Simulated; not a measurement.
**GeSe under changes of volume**

One of the cells (22.567 Å³/atom); the others are scaled copies at fixed shape and fractional positions:

```
Se Ge
1.0
    10.79000    0.00000    0.00000
     0.00000    3.82000    0.00000
     0.00000    0.00000    4.38000
Se Ge
4 4
Direct
  0.14800 0.25000 0.50300
  0.64800 0.25000 0.99700
  0.35200 0.75000 0.00300
  0.85200 0.75000 0.49700
  0.87900 0.25000 0.10600
  0.37900 0.25000 0.39400
  0.62100 0.75000 0.60600
  0.12100 0.75000 0.89400
```

```yaml
Program: an electronic-structure code
Functional: PBE
Potentials_or_basis: JTH PAW
Cutoff: "1080 eV (not typed: the program's choice for these potentials)"
k_mesh: 3 × 7 × 6
Occupations: fermi-dirac, width 0.05 eV
Spin: no spin polarisation
```

```tsv
volume (Å³/atom)	energy over the lowest point (meV/atom)	pressure (GPa)	gap on the mesh (eV)	largest force (eV/Å)
21.213	58.92	8.0	0.48	0.660
21.664	38.91	6.3	0.53	0.497
22.115	23.53	4.7	0.58	0.362
22.567	?	?	?	?
23.018	4.91	2.0	0.67	0.184
23.469	0.91	0.9	0.71	0.147
23.921	0.00	-0.2	0.75	0.215
```

What does the run at 22.567 Å³/atom give?

Energy over the lowest point 12.34 meV/atom; pressure 3.3 GPa; gap on the mesh 0.63 eV; largest force 0.262 eV/Å.

Worked out: A Birch-Murnaghan fit of order 3 (a polynomial in V^(-2/3)) to the other rows has its minimum at 23.84 Å³/atom with B0 = V·E''(V) = 53 GPa and B' = 4.3 at fixed shape and positions, which overstates the stiffness. It gives 12.32 meV/atom at 22.567 Å³/atom, against the run's 12.34, and -dE/dV = 3.3 GPa, against 3.3. A straight line through the other rows of the gap, of slope 2.25 eV per unit of ln V, gives 0.62 eV, against the run's 0.63.

Energies are extrapolated to zero smearing.

Caveats: odd divisions of the mesh miss points on the zone boundary, where band edges often lie, so the gap on the mesh can be too wide.

A mesh can miss the band edges. Spin-orbit coupling on Ge, Se is left out.

Cost: 7 timed runs behind this (PBE single point; inputs of 8 atoms) took 33 to 53 s of wall time each (median 33 s), on 2 threads of Arm Neoverse V1. Launch command: `dft run input.yaml --threads 2 --pin off --max-ram 5120MiB --backend cpu --events-out ev --progress --plain --runs-dir out`. The hosts were shared, so the times are rough. The program was a development build.
